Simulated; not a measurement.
**Density of states of MoIr**

```yaml
crystal:
  lattice:
    - [4.42900, 0.00000, 0.00000]
    - [0.00000, 2.75200, 0.00000]
    - [0.00000, 0.00000, 4.80400]
  atoms:
    - { symbol: Mo, position: [0.25000, 0.00000, 0.16700] }
    - { symbol: Mo, position: [0.75000, 0.00000, 0.83300] }
    - { symbol: Ir, position: [0.25000, 0.50000, 0.66700] }
    - { symbol: Ir, position: [0.75000, 0.50000, 0.33300] }
```

The geometry is COD entry 1523679, unchecked; take it as a test cell.

No spin–orbit coupling, which matters for the heavy atoms here.

All numbers below come from DFT, PBE, all-electron LAPW, scalar-relativistic.

The runs use a Γ-centred 8×13×8 k mesh, Fermi–Dirac smearing of 0.03 eV, basis error target 1 meV/atom, no spin polarisation.

States per eV and cell, averaged over 0.6 eV, from -8.8 to 5.4 eV, with energies (bin centres) from the Fermi level; empty bins are left out. The partial columns, the largest 4 alone, are projections on Löwdin-orthogonalised atomic shells (those that the program's projection atoms carry: the occupied ones and, for some elements, an empty d or f shell; other empty shells have no column), summed over atoms of an element. Weights on diffuse s and p shells depend on that basis and aren't pure angular character.

```tsv
E (eV)	total	Ir 5d	Mo 4d	Ir 6s	Mo 5s
-8.6	0.12	0.00	0.00	0.05	0.05
-8.0	0.27	0.01	0.01	0.13	0.11
-7.4	0.49	0.03	0.03	0.24	0.16
-6.8	0.89	0.14	0.16	0.38	0.16
-6.2	2.60	0.88	0.78	0.66	0.21
-5.6	4.64	2.57	1.38	0.36	0.27
-5.0	4.39	2.68	1.23	0.12	0.29
-4.4	5.01	3.21	1.33	0.13	0.25
-3.8	4.49	2.91	1.24	0.11	0.14
-3.2	3.49	2.21	1.01	0.09	0.10
-2.6	5.20	3.13	1.69	0.15	0.12
-2.0	6.07	3.43	2.17	0.16	0.16
-1.4	4.25	1.78	2.11	0.10	0.14
-0.8	4.80	1.80	2.50	0.11	0.19
-0.2	3.77	1.32	2.02	0.08	0.15
0.4	2.11	0.67	1.19	0.04	0.06
1.0	2.27	0.76	1.35	0.04	0.04
1.6	3.61	1.30	2.13	0.07	0.05
2.2	4.75	1.52	2.95	0.10	0.08
2.8	4.13	1.00	2.86	0.11	0.09
3.4	3.78	0.82	2.49	0.19	0.16
4.0	1.51	0.23	0.78	0.16	0.18
4.6	1.06	0.13	0.36	0.17	0.19
5.2	1.05	0.10	0.28	0.18	0.19
```

(1) Which of the resolved shells contributes most within 0.3 eV of the Fermi level?

(2) Where is the centre of the filled Ir 5d states between -14 eV and the top of the filled states?

## Answers

(1) Mo 4d, with 54 % of all states there; Ir 5d follows with 34 %.

(2) -3.33 eV from the Fermi level.

The run behind this (4 atoms in its input) needed 7 min on one thread (processor not recorded). Command: `dft run input.yaml --threads 1 --pin off --max-ram 3072MiB --backend cpu --events-out ev --progress --plain --runs-dir out`. The program was a development build.
